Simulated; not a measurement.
## MgO: moving Mg off its site

MgO, Fm-3m, a = 4.254 Å. The program: PBE, PAW, 420 eV, Γ-centred 6×6×6 mesh on 8 atoms, Gaussian smearing 0.05 eV; no spin polarisation.

```yaml
crystal:
  lattice:
    - [4.25385, 0.00000, 0.00000]
    - [0.00000, -4.25385, 0.00000]
    - [0.00000, 0.00000, -4.25385]
  atoms:
    - { symbol: Mg, position: [0.00000, 0.00000, 0.00000] }
    - { symbol: Mg, position: [0.50000, 0.50000, 0.00000] }
    - { symbol: Mg, position: [0.50000, 0.00000, 0.50000] }
    - { symbol: Mg, position: [0.00000, 0.50000, 0.50000] }
    - { symbol: O, position: [0.50000, 0.00000, 0.00000] }
    - { symbol: O, position: [0.00000, 0.50000, 0.00000] }
    - { symbol: O, position: [0.00000, 0.00000, 0.50000] }
    - { symbol: O, position: [0.50000, 0.50000, 0.50000] }
```

Atom 1 (Mg) moves by x along the unit vector (-0.707, 0.707, 0.000), with its periodic images; all else is held. y is the free energy of the cell over the start, F the force along the path summed over the moved atoms. Symmetry makes y even in x.

```tsv
x (Å)	y (meV)	F (eV/Å)
-0.600	?	?
-0.300	421.7	2.96
0.000	0.0	0.00
0.075	25.0	-0.67
0.150	101.2	-1.37
0.225	231.7	-2.12
0.375	677.8	-3.89
0.450	1007.7	-4.93
0.525	1419.7	-6.07
```

Question: Fit y = c2 x² + c4 x⁴ to the energies of the other rows, give the force constant, and predict energy and force of the missing row.

Answer: Least squares on the rows shown. y = 4467.8 x² + 2485.6 x⁴. The force constant is 2 c2 = 8.94 eV/Å² (for all images moving together, not for a lone atom). The force −dy/dx at the missing row is 7.51 eV/Å (computed 7.32). At x = -0.600 the fit asked for gives 1930.5 meV. The run gave 1921.4 meV, so the fit is 9.1 meV too high, a small miss on the scale of the series.

Cost: 9 runs of about 2.9 core-minutes in all, on Arm Neoverse N1 (shared hosts).